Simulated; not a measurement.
BaSi2:

```
Ba Si
1.0
     4.06203    0.00000    0.00000
    -2.03101    3.51782    0.00000
     0.00000    0.00000    5.40911
Ba Si
1 2
Direct
  0.00000 0.00000 0.00000
  0.33333 0.66667 0.43576
  0.66667 0.33333 0.56424
```

The cell is a database's computed one.

Base run:

| Property | Result |
| --- | --- |
| Program | unnamed code |
| Functional | revPBE |
| Potentials or basis | built-in PAW |
| Cutoff | 420 eV (not typed: the program's choice for these potentials) |
| k mesh | 8 × 8 × 5 |
| Occupations | fermi-dirac, width 0.05 eV |
| Spin | no spin polarisation |

Its results: band gap on the k mesh none (metal or under the smearing width); pressure 0.8 GPa; largest force 0.085 eV/Å.

After a change of settings the same cell gave: band gap on the k mesh none (metal or under the smearing width); pressure -2.4 GPa; largest force 0.072 eV/Å. Which change was it?
A. functional from revPBE to BLYP
B. functional from revPBE to RPBE
C. functional from revPBE to PBEsol

C.

PBEsol binds more tightly than revPBE, so the same cell stands under less pressure.

Caveats: spin-orbit coupling is left out, which moves the levels of the heavy elements; the PAW data sets come from PBE, with cores solved anew for the run's functional, which leaves a small shift of forces and pressure.

Wall-clock times with 3 atoms in the input: RPBE band structure, 1.7 s; BLYP band structure, 1.8 s; PBEsol band structure, 1.8 s; revPBE band structure, 2.3 s. They ran on 2 threads of Intel Xeon 6975P-C (Granite Rapids). Each time covers all that its run computed. The hosts were shared with other jobs. The program was a development build.
